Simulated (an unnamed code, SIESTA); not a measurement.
Given: the input of a run of the unnamed code on Ti3Nb. Atoms were shifted at random by some hundredths of an Å from the given cell, which wasn't relaxed again for these runs. The cell comes from a database or a generator and needn't be the stable form of this composition.

input.yaml

```yaml
crystal:
  lattice:
    - [-1.977571, 1.977571, 4.491512]
    - [1.977571, -1.977571, 4.491512]
    - [1.977571, 1.977571, -4.491512]
  atoms:
    - { symbol: Nb, position: [0.002334, -0.006344, -0.008069] }
    - { symbol: Ti, position: [0.506752, 0.497129, 0.002249] }
    - { symbol: Ti, position: [0.257397, 0.74508, 0.500363] }
    - { symbol: Ti, position: [0.741932, 0.240224, 0.483877] }
kpoints:
  mp_grid: { grid: [9, 9, 9] }
scf:
  occupations: { method: fermi_dirac, width: 0.05 }
hamiltonian:
  xc: pbesol
  pseudopotentials: { kind: all_electron, lapw: { basis_error: 0.001 } }
output:
  forces: true
  stress: true
  eigenvalues: true
  populations: true
```

Potentials or basis: all-electron LAPW, scalar-relativistic.

Run with:

```sh
$ dft run input.yaml --threads 2 --pin off --max-ram 8192MiB --backend cpu --events-out ev --progress --plain --runs-dir out
```

Question: Translate it to SIESTA 5.4.2. Potentials or basis there: files PseudoDojo sr-pbesol-0.4.1-standard, DZP (energy shift 0.003 Ry; two zetas on semicore shells).

Answer: As run (cutoffs and basis follow the program's own potentials, and thresholds, step limits or extra output files can differ):

The input Ti3Nb.fdf:

```
SystemName                      Ti3Nb
SystemLabel                     Ti3Nb
NumberOfSpecies                 2
NumberOfAtoms                   4
%block ChemicalSpeciesLabel
  1  41 Nb
  2  22 Ti
%endblock ChemicalSpeciesLabel

LatticeConstant                 1.0 Ang
%block LatticeVectors
    -1.9775710000     1.9775710000     4.4915120000
     1.9775710000    -1.9775710000     4.4915120000
     1.9775710000     1.9775710000    -4.4915120000
%endblock LatticeVectors
AtomicCoordinatesFormat         Fractional
%block AtomicCoordinatesAndAtomicSpecies
     0.0023340000    -0.0063440000    -0.0080690000  1  Nb
     0.5067520000     0.4971290000     0.0022490000  2  Ti
     0.2573970000     0.7450800000     0.5003630000  2  Ti
     0.7419320000     0.2402240000     0.4838770000  2  Ti
%endblock AtomicCoordinatesAndAtomicSpecies

%block kgrid.MonkhorstPack
    9   0   0  0.0
    0   9   0  0.0
    0   0   9  0.0
%endblock kgrid.MonkhorstPack
XC.Functional                   GGA
XC.Authors                      PBEsol
PAO.BasisSize                   DZP
PAO.EnergyShift                 0.003 Ry
Mesh.Cutoff                     800 Ry
OccupationFunction              FD
ElectronicTemperature           0.05 eV
MaxSCFIterations                120
SCF.MustConverge                false
SCF.Mixer.Method                Pulay
SCF.Mixer.Weight                0.25
SCF.Mixer.History               8
SCF.DM.Tolerance                5.0e-05
SCF.H.Tolerance                 1.0e-03 eV
WriteForces                     true
Charge.Mulliken                 end
%block PAO.Basis
  Nb 5
  n=4 0 2
    3.366 0.000
  n=5 0 2
    9.113 0.000
  n=4 1 2
    3.905 0.000
  n=5 1 1
    9.113
  n=4 2 2
    7.312 0.000
  Ti 5
  n=3 0 2
    3.151 0.000
  n=4 0 2
    8.703 0.000
  n=3 1 2
    3.568 0.000
  n=4 1 1
    8.703
  n=3 2 2
    6.267 0.000
%endblock PAO.Basis
```

Potentials or basis: PseudoDojo 0.4 standard (PBEsol files), converted to PSML, two zetas on semicore shells, DZP (energy shift 0.003 Ry; two zetas on semicore shells).

Run with:

```sh
$ siesta < Ti3Nb.fdf > Ti3Nb.out 2>&1
```

Both were run:

|  | unnamed code | SIESTA |
| --- | --- | --- |
| Pressure | -5.0 GPa | -4.3 GPa |
| Largest force | 0.306 eV/Å | 0.338 eV/Å |

Where the unnamed code's input types no cutoff or centring, it takes its own default and a Γ-centred mesh.

Pressure is positive in compression.

Wall-clock times with 4 atoms in the input: PBEsol single point in the unnamed code, 4.8 min on 2 threads of Arm Neoverse V1. The hosts were shared, so the times are rough. The unnamed code was a development build.
